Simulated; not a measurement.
# Hf3Ge: the effect of functional

Crystal: Hf3Ge.

```
Hf Ge
1.0
    -2.09397    2.09397    4.63807
     2.09397   -2.09397    4.63807
     2.09397    2.09397   -4.63807
Hf Ge
3 1
Direct
  0.50000 0.50000 0.00000
  0.25000 0.75000 0.50000
  0.75000 0.25000 0.50000
  0.00000 0.00000 0.00000
```

The cell comes from a database or a generator and needn't be the stable form of this composition.

Alike in all runs:

* Program: an electronic-structure code
* Task: band structure
* Potentials or basis: all-electron LAPW, scalar-relativistic
* Cutoff: 227 eV (chosen from the basis error)
* Basis error allowed: 0.002 eV/atom
* k mesh: 9 × 9 × 9
* Occupations: fermi-dirac, width 0.05 eV
* Spin: no spin polarisation

```csv
functional,pressure (GPa)
PBEsol,?
LDA,-8.3
r2SCAN,-1.7
```

Task: What does the run with functional PBEsol give?

Result: Pressure -4.6 GPa.

Timing: 3 timed runs behind this (inputs of 4 atoms) needed 86 s to 1.7 min of wall time each, on 2 threads of Arm Neoverse V2. The hosts were shared with other jobs. The program was a development build.
